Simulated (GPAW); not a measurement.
Wanted: an ASE script for a GPAW 26.7.0 run.

```
Task                : relaxation of cell and atoms
Functional          : PBEsol
Potentials or basis : PAW data sets generated in the run's folder for this functional
Cutoff              : 600 eV
Basis               : pw
k mesh              : 13 × 13 × 13
Occupations         : fermi-dirac, width 0.05 eV
Spin                : collinear spin, ferromagnetic start
Starting moments    : [3.0] μB
Target pressure     : 20 GPa
Maxiter             : 150
Optimizer           : BFGS
Fmax                : 0.02 eV/Å
Max steps           : 60
Target pressure     : 20 GPa
Convergence         : density=1e-05 forces=0.0001
```

Crystal: Fe.

```
Fe
1.0
    -1.44300    1.44300    1.44300
     1.44300   -1.44300    1.44300
     1.44300    1.44300   -1.44300
Fe
1
Cartesian
  0.0000 0.0000 0.0000
```

These files were run (other wordings do the same):

run.py

```python
from ase import Atoms
from ase.filters import FrechetCellFilter
from ase.io import write
from ase.optimize import BFGS
from ase.units import GPa
from gpaw import GPAW, PW, setup_paths

setup_paths.insert(0, '.')

atoms = Atoms(['Fe'],
              cell=[[-1.443, 1.443, 1.443],
                    [1.443, -1.443, 1.443],
                    [1.443, 1.443, -1.443]],
              scaled_positions=[[0.0, 0.0, 0.0]],
              pbc=True)
atoms.set_initial_magnetic_moments([3.0])

calc = GPAW(mode=PW(600),
            xc='PBEsol',
            kpts={'size': (13, 13, 13), 'gamma': True},
            occupations={'name': 'fermi-dirac', 'width': 0.05},
            nbands=12,
            convergence={'density': 1e-05, 'forces': 0.0001},
            maxiter=150,
            txt='gpaw.txt')
atoms.calc = calc
opt = BFGS(FrechetCellFilter(atoms, scalar_pressure=20 * GPa), trajectory='relax.traj', logfile='-')
done = opt.run(fmax=0.02, steps=60)
calc.write('gs.gpw')
write('result.traj', atoms)
print('Converged:', done)
print('Cell:', atoms.cell.cellpar().round(4))
print('Volume:', round(atoms.get_volume(), 4))
print(atoms.get_scaled_positions().round(5))
```

Potentials or basis: PAW data sets generated in the run's folder for this functional, pw.

The run is started by

```console
$ gpaw-setup -f PBEsol Fe
$ OMP_NUM_THREADS=1 python run.py
```

Results of the run:

```
Relaxed volume                                         : 10.18 Å³/atom
Relaxed cell                                           : a = 2.364 Å, b = 2.364 Å, c = 2.364 Å, α = 109.47°, β = 109.47°, γ = 109.47°
Space group after relaxing (to 0.05 Å)                 : Im-3m (No. 229)
Energy change on relaxing (the enthalpy is what falls) : -16.7 meV/atom
Ionic steps                                            : 5
Pressure after relaxing                                : 20.0 GPa
Band gap on the k mesh                                 : none (metal or under the smearing width)
Net moment                                             : 1.99 μB per cell
Site moments                                           : Fe +2.01 μB
```

Caveat: each step starts from the last one's moments, so a moment once lost doesn't come back; the real-space grid changes only in steps as the cell moves; the volume moved by over 15 % at a fixed basis, so the end points are rough.

Wall time 91 s on 1 thread of Arm Neoverse V1, on a shared host, peak memory 0.18 GiB.
